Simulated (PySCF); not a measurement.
**C₇H₆O: a look at the electrons**

For C₇H₆O, the scripts below compute its lowest excited states, analyse its density (charges, bond critical points, surface potential) and treat its π system by CASSCF and NEVPT2.

The runs use PySCF 2.14.0; levels as typed in each script, gas phase, geometry from GFN2-xTB.

### 1 The starting structure

SMILES `O=Cc1ccccc1`, 14 atoms, charge 0, spin multiplicity 1.

Bond lengths: O1–C2 1.205 Å, C2–C3 1.467 Å, C2–H9 1.109 Å, C3–C4 1.394 Å, C3–C8 1.396 Å, C4–C5 1.382 Å, C4–H10 1.081 Å, C5–C6 1.387 Å, C5–H11 1.080 Å, C6–C7 1.387 Å, C6–H12 1.080 Å, C7–C8 1.381 Å, C7–H13 1.080 Å, C8–H14 1.080 Å. Angles: O1–C2–C3 125.4°, O1–C2–H9 120.9°, C3–C2–H9 113.7°, C2–C3–C4 120.5°, C2–C3–C8 119.9°, C4–C3–C8 119.6°, C3–C4–C5 120.0°, C3–C4–H10 119.6°, C5–C4–H10 120.4°, C4–C5–C6 120.0°, C4–C5–H11 120.1°, C6–C5–H11 119.9°, C5–C6–C7 120.3°, C5–C6–H12 119.8°, C7–C6–H12 119.9°, C6–C7–C8 119.9°, C6–C7–H13 120.0°, C8–C7–H13 120.1° and more.

As a file:

```
O    -2.8300   -0.3928    0.0000
C    -1.9796    0.4604    0.0000
C    -0.5324    0.2191    0.0000
C     0.3638    1.2875    0.0000
C     1.7247    1.0487    0.0000
C     2.2005   -0.2540    0.0000
C     1.3156   -1.3220    0.0000
C    -0.0452   -1.0889    0.0000
H    -2.2515    1.5357    0.0000
H    -0.0137    2.3002    0.0000
H     2.4193    1.8756    0.0000
H     3.2651   -0.4370    0.0000
H     1.6921   -2.3341    0.0000
H    -0.7551   -1.9026    0.0000
```

### 2 Excited states (CAM-B3LYP/def2-svp)

input.py

```python
import numpy as np
from pyscf import gto, scf, dft, tdscf
from pyscf.scf import atom_ks, atom_hf
from scipy.linalg import block_diag

def solve(mol, dm0=None, hcore=None):
    mf = (dft.UKS if mol.spin else dft.RKS)(mol, xc='camb3lyp')
    mf.grids.level = 3
    mf = mf.density_fit(auxbasis='def2-universal-jkfit')
    mf.conv_tol, mf.max_cycle = 1e-8, 80
    if hcore is not None:
        mf.get_hcore = lambda *args: hcore
    mf.kernel(dm0)
    if not mf.converged:
        mf = mf.newton().run(mf.mo_coeff, mf.mo_occ, max_cycle=30)
    assert mf.converged, 'SCF not converged'
    return mf

mol = gto.M(atom='''
O     -2.83004    -0.39278     0.00000
C     -1.97965     0.46037     0.00000
C     -0.53238     0.21914     0.00000
C      0.36375     1.28746     0.00000
C      1.72467     1.04868     0.00000
C      2.20054    -0.25403     0.00000
C      1.31564    -1.32204     0.00000
C     -0.04521    -1.08886     0.00000
H     -2.25155     1.53574     0.00000
H     -0.01374     2.30021     0.00000
H      2.41927     1.87563     0.00000
H      3.26510    -0.43698     0.00000
H      1.69213    -2.33409     0.00000
H     -0.75506    -1.90258     0.00000
''', basis='def2-svp', charge=0, spin=0, verbose=4)
mf = solve(mol)
td = mf.TDA()
td.nstates, td.singlet, td.conv_tol = 4, True, 1e-5
td.kernel()
td.analyze()
x, y = np.array([p[0] for p in td.xy]), np.array([p[1] + 0 * p[0] for p in td.xy])
f, mu = td.oscillator_strength(), td.transition_dipole()
nto = [td.get_nto(state=i + 1, verbose=4) for i in range(len(td.e))]
# spherically averaged free atoms, for the promolecule
atm = atom_ks.get_atm_nrks(mol, xc='camb3lyp')
pro = block_diag(*[(atm[a[0]][2] * atm[a[0]][3]) @ atm[a[0]][2].T for a in mol._atom])
np.savez('result.npz', e=td.e, f=f, ok=td.converged, w=[n[0] for n in nto], nto=[n[1] for n in nto], x=x, y=y, c=mf.mo_coeff, occ=mf.mo_occ, eps=mf.mo_energy, pro=pro, mu=mu)
```

Started as:

```bash
> OMP_NUM_THREADS=1 python input.py
```

### 4 Density, bond paths and surface potential (PBE0/6-31g*)

input.py

```python
import numpy as np
from pyscf import gto, scf, dft
from pyscf.scf import atom_ks, atom_hf
from scipy.linalg import block_diag

def solve(mol, dm0=None, hcore=None):
    mf = (dft.UKS if mol.spin else dft.RKS)(mol, xc='pbe0')
    mf.grids.level = 3
    mf = mf.density_fit(auxbasis='def2-universal-jkfit')
    mf.conv_tol, mf.max_cycle = 1e-8, 80
    if hcore is not None:
        mf.get_hcore = lambda *args: hcore
    mf.kernel(dm0)
    if not mf.converged:
        mf = mf.newton().run(mf.mo_coeff, mf.mo_occ, max_cycle=30)
    assert mf.converged, 'SCF not converged'
    return mf

mol = gto.M(atom='''
O     -2.83004    -0.39278     0.00000
C     -1.97965     0.46037     0.00000
C     -0.53238     0.21914     0.00000
C      0.36375     1.28746     0.00000
C      1.72467     1.04868     0.00000
C      2.20054    -0.25403     0.00000
C      1.31564    -1.32204     0.00000
C     -0.04521    -1.08886     0.00000
H     -2.25155     1.53574     0.00000
H     -0.01374     2.30021     0.00000
H      2.41927     1.87563     0.00000
H      3.26510    -0.43698     0.00000
H      1.69213    -2.33409     0.00000
H     -0.75506    -1.90258     0.00000
''', basis='6-31g*', charge=0, spin=0, verbose=4)
mf = solve(mol)
mf.analyze()
# spherically averaged free atoms, for the promolecule
atm = atom_ks.get_atm_nrks(mol, xc='pbe0')
pro = block_diag(*[(atm[a[0]][2] * atm[a[0]][3]) @ atm[a[0]][2].T for a in mol._atom])
np.savez('result.npz', e=mf.e_tot, c=mf.mo_coeff, occ=mf.mo_occ, eps=mf.mo_energy, pro=pro, dip=mf.dip_moment(verbose=0), s2=mf.spin_square()[0])
```

### 6 The π active space (def2-svp)

input.py

```python
import numpy as np
from pyscf import gto, scf, dft, mcscf, mrpt
from pyscf.mcscf import avas

def solve(mol, dm0=None, hcore=None):
    mf = scf.ROHF(mol) if mol.spin else scf.RHF(mol)
    mf = mf.density_fit(auxbasis='def2-universal-jkfit')
    mf.conv_tol, mf.max_cycle = 1e-8, 80
    if hcore is not None:
        mf.get_hcore = lambda *args: hcore
    mf.kernel(dm0)
    if not mf.converged:
        mf = mf.newton().run(mf.mo_coeff, mf.mo_occ, max_cycle=30)
    assert mf.converged, 'SCF not converged'
    return mf

mol = gto.M(atom='''
O     -2.83004    -0.39278     0.00000
C     -1.97965     0.46037     0.00000
C     -0.53238     0.21914     0.00000
C      0.36375     1.28746     0.00000
C      1.72467     1.04868     0.00000
C      2.20054    -0.25403     0.00000
C      1.31564    -1.32204     0.00000
C     -0.04521    -1.08886     0.00000
H     -2.25155     1.53574     0.00000
H     -0.01374     2.30021     0.00000
H      2.41927     1.87563     0.00000
H      3.26510    -0.43698     0.00000
H      1.69213    -2.33409     0.00000
H     -0.75506    -1.90258     0.00000
''', basis='def2-svp', charge=0, spin=0, verbose=4)
mf = solve(mol)
ncas, nel, orbs = avas.avas(mf, ['C 2pz', 'O 2pz'], threshold=0.5, openshell_option=3)
print('active space', nel, ncas)
assert 2 <= ncas <= 10, 'active space too large or empty'
mc = mcscf.CASSCF(mf, ncas, nel)
mc.natorb, mc.max_cycle_macro = True, 60
mc.fix_spin_(ss=mol.spin / 2 * (mol.spin / 2 + 1))
mc.kernel(orbs)
occ = mc.mo_occ[mc.ncore:mc.ncore + ncas]
print('natural occupations', occ.round(4))
e2 = mrpt.NEVPT(mc).kernel()
out = dict(c=mc.mo_coeff[:, mc.ncore:mc.ncore + ncas], occ=occ, e=mc.e_tot, e2=e2, ehf=mf.e_tot, ok=mc.converged, nel=nel, w0=abs(mc.ci).max() ** 2, dm=mc.make_rdm1())
# the other spin state at the same geometry
other = mol.copy().set(spin=2).build()
mo = scf.ROHF(other).density_fit(auxbasis='def2-universal-jkfit').run()
na = (nel + other.spin) // 2
m2 = mcscf.CASSCF(mo, ncas, (na, nel - na))
m2.natorb = True
m2.fix_spin_(ss=other.spin / 2 * (other.spin / 2 + 1))
m2.kernel(mc.mo_coeff)
e2o = mrpt.NEVPT(m2).kernel()
print('other state above this one / eV: CASSCF', (m2.e_tot - mc.e_tot) * 27.211386, 'NEVPT2', (m2.e_tot + e2o - mc.e_tot - e2) * 27.211386)
np.savez('result.npz', eo=m2.e_tot, e2o=e2o, oko=m2.converged, occo=m2.mo_occ[mc.ncore:mc.ncore + ncas], co=m2.mo_coeff[:, mc.ncore:mc.ncore + ncas], **out)
```

(Steps that only read results are left out.)

Before running it: what results should come out? Wanted: lowest singlet excitation; dipole moment; HOMO, LUMO; triplet less singlet, CASSCF and NEVPT2; weight of the leading determinant.

The runs gave:

| quantity | value |
| --- | --- |
| lowest singlet excitation (CAM-B3LYP/def2-svp) | 3.91 eV |
| dipole moment (PBE0/6-31g*) | 3.28 D |
| HOMO, LUMO (PBE0/6-31g*) | -7.25, -1.54 eV |
| triplet less singlet, CASSCF and NEVPT2 (def2-svp) | +3.69 and +4.05 eV |
| weight of the leading determinant | 0.85 |

In words: At PBE0/6-31g*: The highest Hirshfeld charge is on C2 (+0.12 e), the lowest on O1 (−0.23 e). Against the measured dipole moment of C7H6O, 3.14 D (NIST CCCBDB Release 22 (SRD 101), experimental dipoles), the calculated 3.28 D is off by +0.14 D. The geometry is from GFN2-xTB, and vibration is left out. The geometry was not optimised at these levels.

**Sources of the measured values.**

NIST CCCBDB Release 22 (SRD 101), experimental dipoles reports, for the gas of C7H6O: dipole moment 3.14 D.

Timing: 3 timed runs behind this (inputs of 14 atoms) took 12 s to 3.6 min of wall time each, on one thread of Intel Xeon Platinum 8375C (Ice Lake). The hosts were shared with other jobs, which can slow a run.
